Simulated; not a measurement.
InRh: equation of state with LDA

InRh:

```xyz
2
Lattice="3.1960 0.0000 0.0000 0.0000 3.1960 0.0000 0.0000 0.0000 3.1960" Properties=species:S:1:pos:R:3 pbc="T T T"
In    1.5980    1.5980    1.5980
Rh    0.0000    0.0000    0.0000
```

* Program: an electronic-structure code
* Task: equation of state
* Functional: LDA
* Potentials or basis: all-electron LAPW, scalar-relativistic
* Basis error allowed: 0.001 eV/atom
* k mesh: 8 × 8 × 8
* Occupations: fermi-dirac, width 0.05 eV
* Spin: no spin polarisation

```yaml
Equilibrium_volume: 15.79 Å³/atom
Bulk_modulus: 190 GPa
Pressure_derivative_of_the_bulk_modulus: 5.2
```

Energy against volume, from the lowest point:
```tsv
volume (Å³/atom)	energy (meV/atom)
15.343	7.29
15.670	0.00
15.996	1.08
16.323	9.54
16.649	24.47
16.976	45.10
17.302	70.74
```

All runs of the series together: 97 s on 1 thread of AMD EPYC 7R43 64-Core Processor (Zen 3) (shared host).

LDA usually gives volumes a few per cent too small. Zero-point motion and thermal expansion aren't in these numbers.
